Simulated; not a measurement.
CdIn2O4: which input changes reach the field gradients?

Cell: a computed structure from the Materials Project (it need not be an observed phase), taken as it stands.

```xyz
14
Lattice="0.0000 4.6110 4.6110 4.6110 0.0000 4.6110 4.6110 4.6110 0.0000" Properties=species:S:1:pos:R:3 pbc="T T T"
Cd    6.9165    6.9165    6.9165
Cd    4.6110    4.6110    4.6110
In    1.1528    3.4583    3.4583
In    1.1528    1.1528    1.1528
In    3.4583    1.1528    3.4583
In    3.4583    3.4583    1.1528
O     3.3360    3.3360    3.3360
O     8.1915    5.6415    5.6415
O     5.6415    5.6415    8.1915
O     5.6415    8.1915    5.6415
O     5.8860    5.8860    3.3360
O     5.8860    3.3360    5.8860
O     8.1915    8.1915    8.1915
O     3.3360    5.8860    5.8860
```

Sites (sets of like atoms) are named by element and the number of their first atom in this list.

Reference run. Level of theory: DFT, PBE, plane waves and PAW, scalar-relativistic, 420 eV cutoff, Γ-centred 5×5×5 k-points, Fermi–Dirac smearing 0.02 eV.

It gives V_zz (10²¹ V/m²) In -5.13 (η 0.00), O 1.71 (η 0.00), among others. Each of these runs changes the input as listed (caps on SCF iterations aside):

A. scf.occupations.width: 0.02 → 0.001
B. kpoints.mp_grid.grid: [5, 5, 5] → [1, 1, 1]

(1) Which of these changes matter for the gradients?

## Answers

(1) 

| run | In V_zz (η) | O V_zz (η) | largest change of a gradient tensor, all atoms | note |
| --- | --- | --- | --- | --- |
| A | -5.13 (0.00) | 1.71 (0.00) | 0.00 | converged |
| B | -7.53 (0.00) | 0.93 (0.00) | 2.39 | converged; mesh coarser than the reference's |

Run B moves them most, on In (V_zz from -5.13 to -7.53). Run B holds the Γ point alone as its k-mesh, so its numbers aren't properties of the crystal.

On the reference run: Without spin–orbit coupling (the program notes it for Cd and In) the gradients can shift by some per cent, and by up to a factor of two, as the program warns.

Time and hardware: 3 timed runs behind this (inputs of 14 atoms) took 3.3 to 11 s of wall time each, on one thread of Intel Xeon 6975P-C (Granite Rapids). Launch command: `dft run input.yaml --threads 1 --pin off --max-ram 2560MiB --backend cpu --events-out ev --progress --plain --runs-dir out`. The hosts were shared with other jobs. The program was a development build.
